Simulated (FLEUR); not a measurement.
# TePt (P6_3/mmc) in FLEUR: notebook, part 2 of 2

FLEUR MaX-R8.1 (later development tree). Earlier steps stand in the parts before.

## Step 5: Equation of state, r2SCAN, 22.28 Å³/atom

Changes to inp.xml since step 4:

```diff
@@ -27,3 +27,3 @@
       <xi:include xmlns:xi="http://www.w3.org/2001/XInclude" href="sym.xml"> </xi:include>
-      <bulkLattice scale="0.9864848297">
+      <bulkLattice scale="1.0000000000">
          <bravaisMatrix>
```

Run with:

```sh
> inpgen -f crystal.txt -profile fastHighL
> # inp.xml edited to the form shown
> fleur_MPI
```

Wall time 2.5 min (1 thread of Arm Neoverse V2, shared host); peak memory 0.11 GiB.

It converged, with:

```
Free energy                                           : -1373735.8893 eV
Band gap on the k mesh                                : none (metal or under the smearing width)
Valence electrons inside the program's atomic spheres : Pt 16.18; Te 19.33 (radii Pt 2.4, Te 2.42 bohr)
```

Caveat: the meta-GGA is that of a development version, with a GGA for the radial functions and cores and without core tails.

## Step 6: Equation of state, r2SCAN, 23.17 Å³/atom (volume scaled by 1.04)

Changes to inp.xml since step 5:

```diff
@@ -27,3 +27,3 @@
       <xi:include xmlns:xi="http://www.w3.org/2001/XInclude" href="sym.xml"> </xi:include>
-      <bulkLattice scale="1.0000000000">
+      <bulkLattice scale="1.0131594038">
          <bravaisMatrix>
```

Potentials or basis: all-electron, FLAPW.

Run with:

```sh
> inpgen -f crystal.txt -profile fastHighL
> # inp.xml edited to the form shown
> fleur_MPI
```

Wall time 2.7 min (1 thread of Arm Neoverse V2, shared host); peak memory 0.11 GiB.

Results (log left out):

```
Free energy                                           : -1373735.7965 eV
Band gap on the k mesh                                : none (metal or under the smearing width)
Valence electrons inside the program's atomic spheres : Pt 16.14; Te 19.30 (radii Pt 2.4, Te 2.42 bohr)
```

Caveat: the meta-GGA is that of a development version, with a GGA for the radial functions and cores and without core tails.

## Step 7: Equation of state, r2SCAN, 23.61 Å³/atom (volume scaled by 1.06)

Changes to inp.xml since step 6:

```diff
@@ -27,3 +27,3 @@
       <xi:include xmlns:xi="http://www.w3.org/2001/XInclude" href="sym.xml"> </xi:include>
-      <bulkLattice scale="1.0131594038">
+      <bulkLattice scale="1.0196128224">
          <bravaisMatrix>
```

Run with:

```sh
> inpgen -f crystal.txt -profile fastHighL
> # inp.xml edited to the form shown
> fleur_MPI
```

Run time: 2.8 min. Hardware: 1 thread of Arm Neoverse V2, shared host; peak memory 0.11 GiB.

Results (log left out):

* Free energy: -1373735.7178 eV
* Band gap on the k mesh: none (metal or under the smearing width)
* Valence electrons inside the program's atomic spheres: Pt 16.12; Te 19.29 (radii Pt 2.4, Te 2.42 bohr)

Caveat: the meta-GGA is that of a development version, with a GGA for the radial functions and cores and without core tails.

## Step 8: Equation of state, r2SCAN

This step only gathers the single runs of the series.

What came out:

| Item | Value |
| --- | --- |
| Equilibrium volume | 21.92 Å³/atom |
| Bulk modulus at fixed shape and positions | 128 GPa |

Energy against volume, from the lowest point:
```tsv
volume (Å³/atom)	energy (meV/atom)
20.939	16.79
21.385	3.14
22.276	0.00
23.167	23.21
23.612	42.89
```

Caveat: the meta-GGA is that of a development version, with a GGA for the radial functions and cores and without core tails; the cell was scaled at fixed shape and fractional positions, which overstates the stiffness of a crystal with free parameters, most of all of layers and chains. The run has no spin-orbit coupling, so splittings on Pt, Te are missing.
